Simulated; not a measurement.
A first try at the orbital character of the bands of YOF, space group P4/nmm, using the DFT code, driven from Python.

The script, `yof_fatbands.py`:
```python
# -*- coding: utf-8 -*-
from pathlib import Path

import dft as az
import pandas as pd

params = {
    "cutoff_ev": 450,
    "kmesh": (5, 5, 3),
    "occupations": "fixed",
}

lattice = az.Lattice.of(
    [3.832269, 0.0, 0.0],
    [0.0, 3.832269, 0.0],
    [0.0, 0.0, 5.446659],
)
sites = [
    ("Y", [0.5, 0.0, 0.711476]),
    ("Y", [0.0, 0.5, 0.288524]),
    ("O", [0.0, 0.0, 0.5]),
    ("O", [0.5, 0.5, 0.5]),
    ("F", [0.5, 0.5, 0.0]),
    ("F", [0.0, 0.0, 0.0]),
]
cell = az.Crystal(lattice=lattice)
for symbol, position in sites:
    cell = cell.atom(symbol, position)

points = {"G": (0.0, 0.0, 0.0), "X": (0.0, 0.5, 0.0), "M": (0.5, 0.5, 0.0), "Z": (0.0, 0.0, 0.5), "R": (0.0, 0.5, 0.5)}
setup = (
    cell.calculation()
    .functional(az.Functional.LDA)
    .basis(params["cutoff_ev"])
    .kpoints(*params["kmesh"])
    .occupations(params["occupations"])
    .band_structure(list(points.values()), intervals=1)
    .fat_bands()
)
done = setup.run(outdir="tmp")
r = done.report
file = Path(done.write_results("results")) / "fatbands.tsv"
names = file.read_text().splitlines()[0].lstrip("# ").split("\t")
table = pd.read_csv(file, sep="\t", comment="#", names=names)
near = table[table.e_minus_ef.abs() < 4]
for ik, label in enumerate(points):
    print(label)
    for _, row in near[near.ik == ik].iterrows():
        main = row[names[4:]].astype(float).nlargest(2)
        print(f"   band {int(row.band):3d} {row.e_minus_ef:7.3f} eV  " + ", ".join(f"{k} {v:.2f}" for k, v in main.items()))
```

```console
$ python yof_fatbands.py
Traceback (most recent call last):
  File "yof_fatbands.py", line 40, in <module>
    done = setup.run(outdir="tmp")
TypeError: Calculation.run() got an unexpected keyword argument 'outdir'
```

What is wrong, and how is it mended?

The fault: run() has no such keyword. Mended:

```diff
--- before
+++ after
@@ -39,3 +39,3 @@
 )
-done = setup.run(outdir="tmp")
+done = setup.run()
 r = done.report
```

With that change:

```console
$ python yof_fatbands.py
G
   band  16  -2.943 eV  f4_l1_2P 0.48, f5_l1_2P 0.48
   band  17  -2.943 eV  f4_l1_2P 0.48, f5_l1_2P 0.48
   band  18  -2.390 eV  o2_l1_2P 0.37, o3_l1_2P 0.37
   band  19  -2.390 eV  o2_l1_2P 0.37, o3_l1_2P 0.37
   band  20  -1.523 eV  o2_l1_2P 0.26, o3_l1_2P 0.26
   band  21  -0.964 eV  o2_l1_2P 0.31, o3_l1_2P 0.31
   band  22  -0.224 eV  o2_l1_2P 0.44, o3_l1_2P 0.44
   band  23  -0.224 eV  o2_l1_2P 0.44, o3_l1_2P 0.44
X
   band  14  -3.954 eV  f4_l1_2P 0.44, f5_l1_2P 0.44
   band  15  -3.954 eV  f4_l1_2P 0.44, f5_l1_2P 0.44
   band  16  -3.928 eV  f4_l1_2P 0.45, f5_l1_2P 0.45
   band  17  -3.928 eV  f4_l1_2P 0.45, f5_l1_2P 0.45
   band  18  -1.763 eV  o2_l1_2P 0.37, o3_l1_2P 0.37
   band  19  -1.763 eV  o2_l1_2P 0.37, o3_l1_2P 0.37
   band  20  -1.678 eV  o2_l1_2P 0.36, o3_l1_2P 0.36
   band  21  -1.678 eV  o2_l1_2P 0.36, o3_l1_2P 0.36
   band  22  -0.672 eV  o2_l1_2P 0.41, o3_l1_2P 0.41
   band  23  -0.672 eV  o2_l1_2P 0.41, o3_l1_2P 0.41
M
   band  14  -3.953 eV  f4_l1_2P 0.44, f5_l1_2P 0.44
   band  15  -3.953 eV  f4_l1_2P 0.44, f5_l1_2P 0.44
   band  16  -2.776 eV  f4_l1_2P 0.48, f5_l1_2P 0.48
   band  17  -2.776 eV  f4_l1_2P 0.48, f5_l1_2P 0.48
   band  18  -2.551 eV  o2_l1_2P 0.34, o3_l1_2P 0.34
   band  19  -2.551 eV  o2_l1_2P 0.34, o3_l1_2P 0.34
   band  20  -0.571 eV  o2_l1_2P 0.45, o3_l1_2P 0.45
   band  21  -0.571 eV  o2_l1_2P 0.45, o3_l1_2P 0.45
   band  22  -0.295 eV  o2_l1_2P 0.43, o3_l1_2P 0.43
   band  23  -0.295 eV  o2_l1_2P 0.43, o3_l1_2P 0.43
Z
   band  15  -3.815 eV  f4_l1_2P 0.45, f5_l1_2P 0.45
   band  16  -3.274 eV  f4_l1_2P 0.31, f5_l1_2P 0.31
   band  17  -3.274 eV  f4_l1_2P 0.31, f5_l1_2P 0.31
   band  18  -2.709 eV  o2_l1_2P 0.33, o3_l1_2P 0.33
   band  19  -2.193 eV  o2_l1_2P 0.26, o3_l1_2P 0.26
   band  20  -2.193 eV  o2_l1_2P 0.26, o3_l1_2P 0.26
   band  21  -1.983 eV  o2_l1_2P 0.36, o3_l1_2P 0.36
   band  22  -0.103 eV  o2_l1_2P 0.44, o3_l1_2P 0.44
   band  23  -0.103 eV  o2_l1_2P 0.44, o3_l1_2P 0.44
R
   band  16  -3.810 eV  f4_l1_2P 0.46, f5_l1_2P 0.46
   band  17  -3.810 eV  f4_l1_2P 0.46, f5_l1_2P 0.46
   band  18  -1.902 eV  o2_l1_2P 0.39, o3_l1_2P 0.39
   band  19  -1.902 eV  o2_l1_2P 0.39, o3_l1_2P 0.39
   band  20  -1.554 eV  o2_l1_2P 0.36, o3_l1_2P 0.36
   band  21  -1.554 eV  o2_l1_2P 0.36, o3_l1_2P 0.36
   band  22  -0.996 eV  o2_l1_2P 0.44, o3_l1_2P 0.44
   band  23  -0.996 eV  o2_l1_2P 0.44, o3_l1_2P 0.44
```

What to keep in mind:
- Spin is left out of this run.
- The Fermi level of a run with fixed occupations marks the highest occupied state on its mesh, not mid-gap.
- The structure comes from a database of computed cells and needn't be a stable or known phase.
- Levels are Kohn-Sham eigenvalues on this mesh, without spin-orbit coupling.
- Energies are less the Fermi level and bands count from 0. Only the largest channels are printed, equivalent atoms hold more, and in degenerate sets the split between sites is arbitrary; shells that the potentials lack have no channel.
- Finished in 3 s on 1 thread of Arm Neoverse V2 (shared host), peak memory 0.42 GiB.

(A comment or docstring line of the script was reworded after the run, the code is as it ran; lines on the test bed's own set-up are left out of the output.)
